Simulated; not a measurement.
# Sn2Ir (Fm-3m): further runs, part 2 of 2

The steps go on from the part before.

## 10. Phonons, PBE

Contents of input.yaml:

```yaml
crystal:
  lattice:
    - [0.0, 3.169, 3.169]
    - [3.169, 0.0, 3.169]
    - [3.169, 3.169, 0.0]
  atoms:
    - { symbol: Ir, position: [0.0, 0.0, 0.0] }
    - { symbol: Sn, position: [0.75, 0.75, 0.75] }
    - { symbol: Sn, position: [0.25, 0.25, 0.25] }
hamiltonian:
  xc: pbe
  pseudopotentials: { kind: paw }
kpoints:
  mp_grid: { grid: [6, 6, 6] }
scf:
  occupations: { method: fermi_dirac, width: 0.05 }
phonons:
  method: dfpt
```

Potentials or basis: built-in PAW.

The run is started by

```bash
> dft run input.yaml --threads 2 --pin off --max-ram 5632MiB --backend cpu --events-out ev --progress --plain --runs-dir out
```

The log of the run:

```text
Warning: RAYON_NUM_THREADS=2 ignored (pool sized by the plan → 2); use --threads N
zone centre: on kpoints.mp_grid the ground state, and the responses unless they are solved on pairs of k-points, stand on 30 of the mesh's 216 k-points, reduced under 8 symmetry operations, with k and −k counted as one. Each operation leaves every solved displacement unchanged or reverses it
Engine: dft, x86_64-unknown-linux-gnu
Pseudopotentials: kind: paw
Pseudopotential: Ir, paw, valence charge 17, recommended cutoff 420 eV (normal), Ir.paw
Pseudopotential: Sn, paw, valence charge 14, recommended cutoff 420 eV (normal), Sn.paw
Functional definition: PBE
  parameter kappa = 0.804
  parameter beta = 0.06672455060314922
  exchange = pbe_x(kappa = kappa, mu = beta*pi^2/3)
  correlation = pbe_c(beta = beta)
Crystal: 3 atoms, lattice volume = 63.650 Å³
Basis set: ecut = 420 eV, 1243 PW (Γ), exchange–correlation on 60×60×60 points (8 copies of the dense FFT grid, shifted against one another)
Bands: 27, of which v1, the nominal top of the filled ones, is band 23 counted from 1 (22 counted from 0)
Symmetry: 48 space group operations
k-points: 30 of 216 (irreducible under 8 space group operations, time reversal used)
Non-local potential: Ir, projectors of the file, l = 0: 3, l = 1: 2, l = 2: 2, l = 3: 1
Non-local potential: Sn, projectors of the file, l = 0: 2, l = 1: 2, l = 2: 2, l = 3: 2
PAW form: soft (Blöchl's): semilocal exchange-correlation on the pseudo side does not see the compensation charge
PAW one-centre angular grid: Ir, 590 points (default); XC on 64 Gauss nodes
PAW one-centre angular grid: Sn, 590 points (default); XC on 64 Gauss nodes
Initial density: superposition of atomic densities (neutral atoms: chi_scale 0, normalization atom), corrected by the library's trained network
Initial wavefunctions: pseudopotential atomic-orbital guess
Functional: x = pbe(κ = 0.804, μ = 0.2195149727645171), c = pbe(β = 0.06672455060314922)
SCF iter   1: F=—  HF=-23984.498044 eV  |F-HF|=—  |Δ(HF+E_count)|=         —  Δρ=2.41e-3  dr2=3.76e-3  ethr=1.77e-3  ⟨swp⟩=6.2  Hψ=3476  notcnv=0
preconditioner: auto → LDOS  [metal: Δε(μ)=0.064 eV  Ē_g=17.050 eV  σ=0.050 eV  W_gap=0.31  n_scr=14 (ndim 8)  ℏωp=28.3 eV  f_vac=0.036  D(μ)=2.26/eV (n_scr^D=14)  β→1.0]
SCF iter   2: F=—  HF=-23984.498482 eV  |F-HF|=—  |Δ(HF+E_count)|=   4.38e-4  Δρ=1.00e-3  dr2=5.19e-4  ethr=8.35e-6  ⟨swp⟩=2.2  Hψ=1776  notcnv=0
SCF iter   3: F=—  HF=-23984.498368 eV  |F-HF|=—  |Δ(HF+E_count)|=   1.14e-4  Δρ=2.40e-4  dr2=3.99e-5  ethr=1.15e-6  ⟨swp⟩=2.0  Hψ=1483  notcnv=0  defer=1
SCF iter   4: F=—  HF=-23984.498362 eV  |F-HF|=—  |Δ(HF+E_count)|=   6.50e-6  Δρ=6.21e-5  dr2=3.78e-6  ethr=8.86e-8  ⟨swp⟩=2.0  Hψ=1355  notcnv=0
SCF iter   5: F=—  HF=-23984.498366 eV  |F-HF|=—  |Δ(HF+E_count)|=   4.22e-6  Δρ=1.45e-5  dr2=7.50e-8  ethr=8.41e-9  ⟨swp⟩=2.0  Hψ=1050  notcnv=0
SCF iter   6: F=—  HF=-23984.498366 eV  |F-HF|=—  |Δ(HF+E_count)|=   2.22e-8  Δρ=1.97e-6  dr2=1.95e-9  ethr=1.67e-10  ⟨swp⟩=2.0  Hψ=1351  notcnv=0
SCF iter   7: F=—  HF=-23984.498366 eV  |F-HF|=—  |Δ(HF+E_count)|=   1.13e-9  Δρ=3.44e-7  dr2=6.47e-11  ethr=4.32e-12  ⟨swp⟩=2.0  Hψ=1061  notcnv=0
SCF iter   8: F=-23984.498366 eV  HF=-23984.498366 eV  |F-HF|=0.00e0  |Δ(HF+E_count)|=  3.64e-11  Δρ=5.29e-8  dr2=1.19e-12  ethr=1.00e-12  ⟨swp⟩=6.5  Hψ=3710  notcnv=0
SCF 1 converged in 8 iterations: F = -23984.498366 eV  dr2 = 1.19e-12
DFPT response loops at Γ: preconditioner auto → Kerker (q_TF=auto, 2.575 Å⁻¹) (partly filled bands, converged f_vac=0.036); β = 1.00, the filter's whole step (`scf.mixing.beta` (0.50) is not read by the response loops under this deck's `scf.mixing.preconditioner`; to damp them name `kerker` or `kerker_dos`, under which they read `scf.mixing.beta`, and type it under 1.00, their step now; both keys bind the ground state too); Broyden in place of MSR1
SCF converged after 8 iterations
Free energy (F): -23984.498366 eV
Harris-Foulkes:  -23984.498366 eV  (|F-HF|=0.00e0)
Internal energy: -23984.482222 eV  (E = F + TS)
E sigma→0 (E₀):  -23984.490294 eV
Entropy (-TS):   -0.016144 eV (-5.381 meV/atom)
Fermi energy:    14.859434 eV
--- Per-component energies (eV) ---
  E_band       = -301.380260
  E_kinetic    = 1002.980681
  E_local      = -3256.002691  (includes V_loc(G=0)·N_el)
  E_nonlocal   = 10.615733
  E_hartree    = 1694.027927
  E_xc         = -1033.505696
  E_vxc        = -493.430815  (∫ρ·V_xc dr)
  E_paw        = -17503.232000  (= ΣΔE_a)
  E_vpaw       = -953.599045  (= ΣTr[D̂ρ^β])
  E_aug_tail   = 0.000063  (compensation charges beyond the density's cutoff)
  E_ewald      = -4899.366238
  E_smearing   = -0.016144  (= −TS)
  E_closure    = 0.000000  (closes the sum)
  Σ components = -23984.498366   (vs F -23984.498366, Δ=0.00e0)
--- Band table (eV; the first three rows and the last of 30) ---
  k-point 0: bands = ["-76.6942", "-33.6425", "-33.6425", "-33.6425", "-6.7249", "-6.7249", "-6.6063", "-6.6063", "-6.6063", "-6.4472", "-6.4472", "-6.4472", "-6.3128", "-6.3128", "3.2686", "10.4178", "10.4178", "10.4178", "12.6537", "12.6619", "12.6619", "18.4425", "18.4425", "18.4425", "18.7712", "18.7712", "18.7712"]
  k-point 1: bands = ["-76.6942", "-33.6428", "-33.6425", "-33.6425", "-6.6977", "-6.6977", "-6.6032", "-6.5954", "-6.5954", "-6.4572", "-6.4572", "-6.4539", "-6.3415", "-6.3415", "3.6113", "9.3670", "10.5860", "10.5860", "12.5508", "12.5508", "13.8012", "15.5524", "17.1026", "17.1026", "18.4426", "19.0032", "19.0032"]
  k-point 2: bands = ["-76.6942", "-33.6435", "-33.6426", "-33.6426", "-6.6235", "-6.6235", "-6.5825", "-6.5658", "-6.5658", "-6.4850", "-6.4850", "-6.4826", "-6.4183", "-6.4183", "4.5813", "7.8485", "10.9070", "10.9070", "12.5244", "12.5244", "12.8151", "15.5833", "15.5833", "15.6559", "17.6791", "19.0121", "19.0121"]
  k-point 29: bands = ["-76.6942", "-33.6437", "-33.6431", "-33.6428", "-6.6626", "-6.6158", "-6.6072", "-6.5481", "-6.5239", "-6.5187", "-6.5050", "-6.4559", "-6.4481", "-6.3692", "6.8411", "7.4511", "8.8368", "10.4129", "12.1931", "12.3450", "12.3506", "12.7850", "13.8056", "17.0571", "19.2325", "19.8101", "22.1828"]
--- Phonons (Γ-DFPT): 2 representative perturbations + reference, on 30 of 216 k-points (Σ response iterations 6) ---
  k mesh reduced under 8 symmetry operations, with k and −k counted as one. Each operation leaves every solved displacement unchanged or reverses it
  ASR residual: 1.607e-4 → 0.000e0 eV/Å²; symmetrization residual: 3.959e-5 eV/Å²
  ASR residual per site (eV/Å²): 1.61e-4 4.89e-5 4.89e-5
  Γ frequencies (cm⁻¹): 0.00 0.00 0.00 142.36 142.36 142.36 149.15 149.15 149.15
  non-analytic LO–TO correction: not included (Born effective charges unavailable; polar crystals: no LO–TO splitting at Γ)
```

second_order_force_constants.tsv:

```text
# format = dft-second-order-force-constants/2
# a1_ang = 0e0 3.169e0 3.169e0
# a2_ang = 3.169e0 0e0 3.169e0
[... 76 lines left out ...]
2	0	0	0	0	0	-4.344623738949437e0	-6.7381868987628115e-31	7.66948102298206e-32	4.930380657631359e-32	-4.344623738949437e0	3.1773564238068523e-31	6.1355848183856475e-31	-2.8486643799647652e-31	-4.344623738949437e0
2	1	0	0	0	1	-2.2513950002112795e0	-1.6434602192104407e-31	3.506048467648941e-31	-8.874685183736383e-31	-2.25139500021128e0	-1.040858138833279e-31	-1.8625882484384998e-31	4.985162664938338e-31	-2.25139500021128e0
2	2	0	0	0	2	6.596018739160717e0	8.381647117973252e-31	-4.272996569947147e-31	8.381647117973247e-31	6.5960187391607175e0	-2.136498284973573e-31	-4.272996569947148e-31	-2.136498284973573e-31	6.5960187391607175e0
```

It took 3.6 s on 2 threads of AMD EPYC 9R45 (Zen 5), shared host; peak memory 0.56 GiB.

Results:

* Free energy: -23984.4984 eV
* Band gap on the k mesh: none (metal or under the smearing width)
* Highest phonon frequency at Γ: 149 cm⁻¹

Phonon frequencies in cm⁻¹ (negative: imaginary):
```csv
q point,frequencies
"(0.000, 0.000, 0.000)",0 0 0 142 142 142 149 149 149
```

Spin-orbit coupling is left out, which matters for the levels of Ir.
